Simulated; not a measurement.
# Defect calculation, host WSe2

All numbers below come from DFT PBE+D3(BJ), scalar-relativistic, plane waves, PAW. (420 eV cutoff, 3×3×2 k-mesh, shifted by half a step, Gaussian smearing of 0.01 eV, collinear spin in charge 0 alone)

Host crystal, relaxed:

```xyz
6
Lattice="3.2790 0.0000 0.0000 -1.6395 2.8397 0.0000 0.0000 0.0000 12.7928" Properties=species:S:1:pos:R:3 pbc="T T T"
W     1.6395    0.9466    3.1984
W     0.0000    1.8932    9.5944
Se    0.0000    1.8932    4.8827
Se    1.6395    0.9466   11.2787
Se    0.0000    1.8932    1.5141
Se    1.6395    0.9466    7.9101
```

Supercell of 24 atoms, rows in host cell vectors: 0 -2 0; 2 2 0; 0 0 1. Atoms relax at the host's cell from a start displaced at random by 0.06 Å near the defect, so other minima may exist. The cell is small, so energies carry finite-size errors of tenths of an eV. The host's Kohn–Sham gap is 0.87 eV. Atoms are taken from and returned to the elements' standard states. Charged cells are corrected for image charges with the computed static dielectric tensor (mean 13.2) and aligned with the host's potential at far atoms (alignment terms reach 0.27 eV; the program doubts the alignment in some charges, where it is up to 0.27 eV). No band-filling term is added, and the Fermi level counts from the host's valence band top.

Spin-orbit coupling is left out, which matters for the bands and energies of heavy elements. Starting moments were lost in some runs.

The defect is an interstitial at (0.000, 0.000, 0.000) of the host cell.

| charge | E_f at the valence band top (eV) | over the neutral state (eV) | moment (μB) | largest move (Å) | atoms near the site |
| --- | --- | --- | --- | --- | --- |
| 0 | -0.71 | 0.00 | 0.07 | 0.16 | 6 Se at 2.53 Å |
| -1 | -0.95 | -0.25 | 0.00 | 0.15 | 6 Se at 2.53 Å |

Among the charges computed the stable one is -1 at the valence band top and stays so across the gap. In charge 0 the extra carrier would gain by moving to a band edge of the host, so it isn't bound in the gap. In charge 0 the cell has partly filled bands: a level of the defect may be part filled, the carrier may sit in the host's bands, or levels may cross between the k points, so transitions that involve it are doubtful. Without the alignment that the program doubts, the level (0/-1) would lie at 0.03 eV, inside the gap, so these runs don't decide whether the defect changes charge there. Other sites of the defect weren't tried. Fractional moments come from partly filled bands of the small cell.

Problem. Which element is it? Judge by the nearest distance in charge 0 and covalent radii.
A. H
B. Cs
C. F

Solution. C. The nearest neighbour is Se at 2.53 Å, and the summed covalent radii with Se are 3.64 Å for Cs, 1.77 Å for F, 1.51 Å for H, so F fits best. Bonds can miss such sums by a tenth of an ångström or more.

Wall time of the runs, where recorded: PBE+D3(BJ) single point (24 atoms), 4.4 s on 4 threads of Intel Xeon 6975P-C (Granite Rapids); PBE+D3(BJ) relaxation (2 runs, 25 atoms), 1.8 to 11 min each on 4 threads of Intel Xeon Platinum 8259CL (Skylake/Cascade Lake). Launch command: `dft run input.yaml --threads 4 --pin off --max-ram 10240MiB --backend cpu --events-out ev --progress --plain --runs-dir out`. Each time covers all that its run computed. The machines were shared, and the program was a development build.
